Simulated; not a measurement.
VO: how the free axis answers a strain

VO, Fm-3m, a = 4.453 Å. The structure is a Materials Project entry; whether it is the stable form wasn't checked. The program: PBE+U, PAW, 420 eV, Γ-centred 8×8×6 mesh on 4 atoms, Gaussian smearing 0.02 eV; U_eff V 3.25 eV; collinear spin, largest moment 2.3 μB. Series: uniaxial strain along c, with a, b and atoms relaxed; x is the strain in per cent. The axes a, b, c are those of the computed cell (3.149, 3.149, 4.453 Å), along [1 1 0], [-1 1 0], [0 0 1] of the cell named above. y is the change of a in per cent of 3.149 Å.

```
x (%) y (%)
 -3.0      ?
 -2.0   0.36
 -1.0   0.18
  0.0   0.00
  1.0  -0.15
  2.0  -0.31
  3.0  -0.46
```

Question: Fit y = c1 x + c2 x² to the other rows, say what c1 measures, and predict the missing y.

Answer: Least squares on the rows shown. y = −0.1684 x + 0.005536 x². So −c1 = 0.168 is Poisson's ratio for this pair of axes. At x = -3.0 the fit asked for gives 0.56 %. The run gave 0.54 %, so the fit is 0.02 % too high, a small miss on the scale of the series.

The state reached may not be the lowest one. The program reads another magnetic order as possibly lower. Moments started parallel, and an antiferromagnetic order may lie lower.

Timing: 14 of the runs behind this (inputs of 4 atoms) took 15 to 67 s of wall time each (median 20 s), on one thread (processor not recorded). Among them: PBE+U single point, 15 s; PBE+U cell relaxation (6 runs), 38 to 67 s each. Each time covers all that its run computed. The program was a development build.
